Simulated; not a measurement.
**Ti3Sn: equation of state with PBEsol**

Crystal: Ti3Sn.

```
CELL_PARAMETERS angstrom
0.00000 3.30520 3.30520
3.30520 0.00000 3.30520
3.30520 3.30520 0.00000
ATOMIC_POSITIONS crystal
Sn 0.50000 0.50000 0.50000
Ti 0.00000 0.00000 0.00000
Ti 0.25000 0.25000 0.25000
Ti 0.75000 0.75000 0.75000
```

Measurements of this composition are mostly on another form, of space group No. 194.

```yaml
Program: an electronic-structure code
Task: equation of state
Functional: PBEsol
Potentials_or_basis: all-electron LAPW, scalar-relativistic
Basis_error_allowed: 0.001 eV/atom
k_mesh: 7 × 7 × 7
Occupations: fermi-dirac, width 0.05 eV
Spin: no spin polarisation
```

```json
{
  "Equilibrium volume": "17.24 Å³/atom",
  "Bulk modulus": "125 GPa",
  "Pressure derivative of the bulk modulus": "4.1"
}
```

Energy against volume, from the lowest point:
```tsv
volume (Å³/atom)	energy (meV/atom)
16.970	1.56
17.331	0.00
17.693	4.19
18.054	13.57
18.415	27.60
18.776	45.82
19.137	67.78
```

All runs of the series together: 97 s on 2 threads of Intel(R) Xeon(R) Platinum 8175M CPU @ 2.50GHz (Skylake/Cascade Lake), on a shared host.
